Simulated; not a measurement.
Starting structure, B put at a top Pd site (CoPdO₂, R-3m (No. 166), (0 0 1) face):

```yaml
crystal:
  lattice:
    - [2.81493, 0.00000, 0.00000]
    - [-1.40747, 2.43780, 0.00000]
    - [0.00000, 0.00000, 28.76448]
  atoms:
    - { symbol: O, position: [0.00000, 0.00000, 0.29550] }
    - { symbol: Co, position: [0.33333, 0.66667, 0.32864] }
    - { symbol: O, position: [0.66667, 0.33333, 0.36178] }
    - { symbol: Pd, position: [0.66667, 0.33333, 0.43075] }
    - { symbol: O, position: [0.66667, 0.33333, 0.49999] }
    - { symbol: Co, position: [0.00000, 0.00000, 0.53338] }
    - { symbol: O, position: [0.33333, 0.66667, 0.56652] }
    - { symbol: Pd, position: [0.33333, 0.66667, 0.63744] }
    - { symbol: B, position: [0.33333, 0.66667, 0.71531] }
```

Theory: DFT PBEsol, scalar-relativistic, plane waves, PAW. Settings: cutoff 420 eV, Γ-centred mesh 12×12×1 on the computed 9-atom cell, Gaussian smearing of 0.10 eV; no spin polarisation. A dipole correction removes the field between periodic images along c.

Atoms 1, 2, 3, 4 (counted from 1) are held. The cell is fixed. Force threshold 0.03 eV/Å.

Problem. Where does it end?

Solution. The energy falls by 0.637 eV in 7 steps, to:

```xyz
9
Lattice="2.8149 0.0000 0.0000 -1.4075 2.4378 0.0000 0.0000 0.0000 28.7645" Properties=species:S:1:pos:R:3 pbc="T T T"
O     0.0000    0.0000    8.5000
Co    0.0000    1.6252    9.4532
O     1.4075    0.8126   10.4065
Pd    1.4075    0.8126   12.3903
O     1.4075    0.8126   14.3764
Co    0.0000    0.0000   15.3262
O     0.0000    1.6252   16.2818
Pd    0.0000    1.6252   18.4762
B     0.0000    1.6252   20.3350
```

The end is the local minimum or symmetric point that this start leads to.

Spin polarisation was left out, and a magnetic state may lie lower.

Cost: 1 run of about 3.1 core-minutes, on Arm Neoverse V2 (shared hosts).